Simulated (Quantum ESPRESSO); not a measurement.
SnS2:

```
CELL_PARAMETERS angstrom
3.67585 0.00000 0.00000
-1.83792 3.18338 0.00000
0.00000 0.00000 12.33895
ATOMIC_POSITIONS crystal
Sn 0.66667 0.33333 0.12501
Sn 0.33333 0.66667 0.62501
S 0.00000 0.00000 0.50659
S 0.00000 0.00000 0.00659
S 0.33333 0.66667 0.24340
S 0.66667 0.33333 0.74340
```

Measurements of this composition are mostly on another form, of space group No. 164.

```yaml
Program: Quantum ESPRESSO 7.5
Task: single point
Functional: PBE
Potentials_or_basis: SSSP 1.3 efficiency PBE
Cutoff: 816 eV
Density_cutoff: 6531 eV
k_mesh: 8 × 8 × 3
Occupations: fermi-dirac, width 0.05 eV
Spin: no spin polarisation
```

On this cell: pressure 2.3 GPa; largest force 0.250 eV/Å; band gap on the k mesh 1.41 eV, indirect (least direct gap 1.63 eV).

The same run follows on a disturbed copy (atoms moved at random, drawn with an rms of 0.05 Å):

```
Sn S
1.0
     3.67585    0.00000    0.00000
    -1.83792    3.18338    0.00000
     0.00000    0.00000   12.33895
Sn S
2 4
Direct
  0.64686 0.32329 0.12556
  0.32850 0.66170 0.62293
  0.98899 0.98303 0.50954
  0.99401 0.98204 0.00460
  0.33943 0.66604 0.24321
  0.67166 0.33933 0.74538
```

What changes?

The energy moves by +9.8 meV/atom; pressure 2.4 GPa; largest force 1.045 eV/Å; band gap on the k mesh 1.36 eV, indirect (least direct gap 1.59 eV).

Forces on the atoms (eV/Å):
```
Sn   0.419  0.018 -0.414
Sn   0.044 -0.056  1.042
S    0.015  0.205 -0.863
S   -0.166  0.094  0.048
S   -0.256 -0.109  0.375
S   -0.056 -0.152 -0.188
```

Stress tensor (GPa, compression positive):
```
 2.36 -0.05 -0.23
-0.05  2.24 -0.85
-0.23 -0.85  2.45
```

Caveats: spin-orbit coupling is left out, which moves the levels of the heavy elements; an odd mesh through Γ misses points on the zone boundary, where band edges often lie; this functional lacks dispersion, which binds the layers, so the pressure and a relaxed spacing across them are unreliable (some runs).

Of two timed runs behind this (PBE single point; inputs of 6 atoms), the shorter took 2.5 min of wall time and the longer 9.3 min, on one thread of Arm Neoverse V2. Launch command: `OMP_NUM_THREADS=1 pw.x -in pw.in > pw.out`. The hosts were shared, so the times are rough.
